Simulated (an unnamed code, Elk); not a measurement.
**Do two all-electron codes agree on BeNi?**

```yaml
crystal:
  lattice:
    - [2.58700, 0.00000, 0.00000]
    - [0.00000, 2.58700, 0.00000]
    - [0.00000, 0.00000, 2.58700]
  atoms:
    - { symbol: Be, position: [0.00000, 0.00000, 0.00000] }
    - { symbol: Ni, position: [0.50000, 0.50000, 0.50000] }
```

Atoms are numbered in the order listed.

Structure from Materials Project entry mp-1033 (possibly hypothetical), not relaxed further.

Spin polarisation is left out, and whether a magnetic state lies lower isn't shown here.

All numbers are computed: DFT, PBE, all-electron LAPW, scalar-relativistic (unnamed code); DFT, PBE, all-electron APW+lo, Dirac cores, scalar-relativistic bands (Elk 11.2.3 with local patches).

For LAPW: a Γ-centred 14×14×14 k mesh, Fermi–Dirac smearing of 0.03 eV, basis error target 0.5 meV/atom, no spin polarisation. Elk uses a Γ-centred 11×11×11 k mesh, Fermi–Dirac smearing of 0.0544 eV, R·Kmax = 8 on the mean sphere radius, lmax = 10.

Levels are in eV from the Fermi level of each run, named by the unnamed code's filling and matched by band index.

```tsv
quantity	unnamed code	Elk	difference
third level below zero at X (0.000, 0.500, 0.000)	-2.384	-2.410	-0.026
highest filled level at X (0.000, 0.500, 0.000)	-1.247	-1.274	-0.027
lowest empty level at X (0.000, 0.500, 0.000)	0.015	-0.012	-0.027
third level below zero at M (0.500, 0.500, 0.000)	-1.987	-2.013	-0.026
highest filled level at M (0.500, 0.500, 0.000)	-0.728	-0.755	-0.027
lowest empty level at M (0.500, 0.500, 0.000)	4.975	4.961	-0.014
third level below zero at R (0.500, 0.500, 0.500)	-4.722	-4.748	-0.026
highest filled level at R (0.500, 0.500, 0.500)	-0.688	-0.714	-0.026
lowest empty level at R (0.500, 0.500, 0.500)	5.692	5.691	-0.001
```

(1) How closely do the listed levels (all under 8 eV) agree, and where least?

Answers

(1) On average within 22 meV; the largest difference is 27 meV, for the lowest empty level at X (0.000, 0.500, 0.000). Mesh, smearing or basis can differ between the runs, so the differences give a measure of numerical error and don't rank the programs.

Wall-clock with 2 atoms in the input: unnamed code, 10 s, on one thread (processor not recorded). The unnamed code was a development build.
